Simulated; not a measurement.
The system is YNiC2.

```xyz
4
Lattice="3.6105 0.0000 0.0000 0.0000 2.2428 2.9912 0.0000 -2.2428 2.9912" Properties=species:S:1:pos:R:3 pbc="T T T"
Y     0.0000    0.0000    0.0188
Ni    1.8053    0.0000    3.6698
C     1.8053   -0.6846    1.8140
C     1.8053    0.6846    1.8140
```

The cell is a database's computed one.

```yaml
Program: an electronic-structure code
Task: relaxation of cell and atoms
Functional: PBEsol
Potentials_or_basis: built-in PAW earlier set
Cutoff: "920 eV (not typed: the program's choice for these potentials)"
k_mesh: 7 × 8 × 8
Occupations: fermi-dirac, width 0.05 eV
Spin: collinear spin, ferromagnetic start
Starting_moments: "[0.0, 1.0, 0.0, 0.0] μB"
```

At the start: volume 12.11 Å³/atom.

Question: Where does the relaxation end?

Answer: It ends after 6 steps and the volume is 11.80 Å³/atom (-2.5 %); space group Amm2 (No. 38, to 0.05 Å); moment 0.00 μB per cell.

Step by step:
| step | energy change (eV) | largest force (eV/Å) | volume (Å³) |
| --- | --- | --- | --- |
| 1 | 0.0000 | 0.1919 | 48.44 |
| 2 | -0.0167 | 0.0939 | 47.29 |
| 3 | -0.0170 | 0.0430 | 47.20 |
| 4 | -0.0171 | 0.0063 | 47.21 |
| 5 | -0.0171 | 0.0015 | 47.21 |
| 6 | -0.0170 | 0.0015 | 47.21 |

Final structure:
```yaml
crystal:
  lattice:
    - [3.55430, 0.00000, 0.00000]
    - [0.00000, 2.24037, 2.96429]
    - [0.00000, -2.24037, 2.96429]
  atoms:
    - { symbol: Y, position: [0.00000, 0.00339, 0.00339] }
    - { symbol: Ni, position: [0.50000, 0.61360, 0.61360] }
    - { symbol: C, position: [0.50000, 0.14968, 0.45633] }
    - { symbol: C, position: [0.50000, 0.45633, 0.14968] }
```

Caveat: the plane-wave basis is chosen anew once the cell has moved, so the energies of steps on either side of that aren't comparable; the PAW data sets come from PBE, with cores solved anew for the run's functional, which leaves a small shift of forces and pressure; the starting moments weren't kept.

The PBEsol cell relaxation behind this (4 atoms in its input) took 92 s of wall time on 2 threads of AMD EPYC 9R45 (Zen 5), with a peak memory of 0.85 GiB. The command was `dft run input.yaml --threads 2 --pin off --max-ram 5632MiB --backend cpu --events-out ev --progress --plain --runs-dir out`. The host was shared with other jobs. The program was a development build.
